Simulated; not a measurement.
Zn:

```
Zn
1.0
     0.00000    1.96478    1.96478
     1.96478    0.00000    1.96478
     1.96478    1.96478    0.00000
Zn
1
Cartesian
  0.0000 0.0000 0.0000
```

This isn't the form of Zn at room conditions, which is hcp.

Base run:

- Program: an electronic-structure code
- Functional: LDA
- Potentials or basis: all-electron LAPW, scalar-relativistic
- Cutoff: 240 eV
- Density cutoff: 960 eV
- Basis error allowed: 0.001 eV/atom
- k mesh: 12 × 12 × 12
- Occupations: fermi-dirac, width 0.05 eV
- Spin: no spin polarisation

Its results: pressure -8.5 GPa.

**Question.** After a change of settings the same cell gave: pressure -4.6 GPa. Which change was it?
A. functional from LDA to PBEsol; potentials or basis from all-electron LAPW, scalar-relativistic to all-electron LAPW, non-relativistic
B. functional from LDA to r2SCAN
C. occupations from fermi-dirac, width 0.05 eV to methfessel-paxton, width 0.1 eV

**Answer.** B.

Not every run made on this cell is shown here.

Time and hardware: 8 timed runs behind this took 3.6 to 8 s of wall time each (median 4.6 s), on one thread of various Arm Neoverse and Intel Xeon processors. The hosts were shared, so the times are rough. The program was a development build.
